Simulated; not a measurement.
Runs of the program on TlCl. It takes space group Pm-3m (No. 221, cubic). Conventional cell: a = 3.834 Å, b = 3.834 Å, c = 3.834 Å, α = 90.00°, β = 90.00°, γ = 90.00°. Tl (site symmetry m-3m) is surrounded by 8 Cl at 3.32 Å. Cl (site symmetry m-3m) has 8 Tl at 3.32 Å as nearest neighbours.

```tsv
task	level	spin	cell	k mesh	cutoff (eV)	points for each segment of the path	mesh quality	gap on the mesh (eV)	pressure (GPa)
band structure	r2SCANh	off	as given	4 × 4 × 4	500	4	not flagged	3.01	0.2
band structure	HSE03	off	as given	4 × 4 × 4	420	4	not flagged	2.66	1.1
band structure	HF	off	as given	4 × 4 × 4	420	4	not flagged	(a)	(c)
single point	PBE0	SOC, no magnetisation	as given	3 × 3 × 3	420	-	coarse	5.23	0.6
relaxation of cell and atoms	B3LYP	off	relaxed	4 × 4 × 4	420	-	not flagged	(b)	0.0
```

Alike in all rows: potentials or basis built-in PAW; smearing fermi-dirac 0.05 eV.

**Question.** Estimate the missing entries.

**Answer.** (a) 8.24; (b) 3.60; (c) 6.2.

Caveats: some runs use coarse meshes; the PAW data sets come from PBE, with cores solved anew for the run's functional, which leaves a small shift of forces and pressure; spin-orbit coupling is left out, which as a rule narrows the gap of such compounds by several tenths of an eV (some runs); the thresholds are loose for stress (some runs); odd divisions of the mesh miss points on the zone boundary, where band edges often lie, so the gap on the mesh can be too wide (some runs); the plane-wave basis is chosen anew once the cell has moved, so the energies of steps on either side of that aren't comparable (some runs).

A k mesh can miss the band edges, and rows without SOC leave out spin-orbit coupling on Tl.

Wall times with 2 atoms in the input: PBE0 single point with spin-orbit coupling, 53 s; HSE03 band structure, 2.1 min; r2SCANh band structure, 2.7 min; B3LYP cell relaxation, 3.1 min; HF band structure, 4.2 min. They ran on 2 threads of Intel Xeon at 2.5 GHz (Skylake/Cascade Lake). Launch command: `dft run input.yaml --threads 2 --pin off --max-ram 5632MiB --backend cpu --events-out ev --progress --plain --runs-dir out`. This isn't a like-for-like benchmark. The hosts were shared, and the program was a development build.
